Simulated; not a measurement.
# CdIn2O4: which input changes reach the field gradients?

Cell: a COD entry, taken as it stands.

Space group Fd-3m:1 (No. 227); a = 9.1660 Å.

```
site  Wyckoff  site symmetry       x       y       z
  Cd       8a           -43m  0.5000  0.5000  0.0000
  In      16d           .-3m  0.1250  0.1250  0.6250
   O      32e            .3m  0.3650  0.3650  0.8650
```

One atom of each set is listed; the run and its k-mesh use a cell of 14 atoms with edges of 6.48, 6.48, 6.48 Å.

Reference run. Level of theory: DFT, PBE, plane waves and PAW, scalar-relativistic, 420 eV cutoff, Γ-centred 4×4×4 k-points, Fermi–Dirac smearing 0.02 eV.

It gives V_zz (10²¹ V/m²) In -3.59 (η 0.00), O 2.07 (η 0.00), among others. Each of these runs changes the input as listed (caps on SCF iterations aside):

A. basis.ecutwfc: not typed → 250 eV; scf.convergence.dr2_threshold: not typed → 1e-11; scf.lower_state_search: not typed → light
B. scf.initial_density.chi_scale: not typed → 0.3; hamiltonian.pseudopotentials: {kind: paw} → {kind: nc}

Question: Which of these changes matter for the gradients?

Answer: 

```tsv
run	In V_zz (η)	O V_zz (η)	largest change of a gradient tensor, all atoms	note
A	-3.57 (0.00)	1.71 (0.00)	0.37	converged; cutoff below the recommended one
B	–	–	–	refused: output.efg without hamiltonian.pseudopotentials.kind: paw|paw_fr|all_electron or hamiltonian.pseudopotentials.kind: all_electron — the all-electron EFG reconstruction …
```

Run A moves a gradient tensor by up to 0.37, on O (V_zz from 2.07 to 1.71).

Run A changes basis.ecutwfc, scf.convergence.dr2_threshold together, so the table can't tell their shares apart.

On the reference run: At this cell the PBE pressure is 6 GPa, so with PBE the cell would grow if it were relaxed. The largest force is 0.8 eV/Å, so the atoms aren't at the calculated equilibrium and relaxing them would move these values. Without spin–orbit coupling (the program notes it for Cd and In) the gradients can shift by some per cent, and by up to a factor of two, as the program warns.
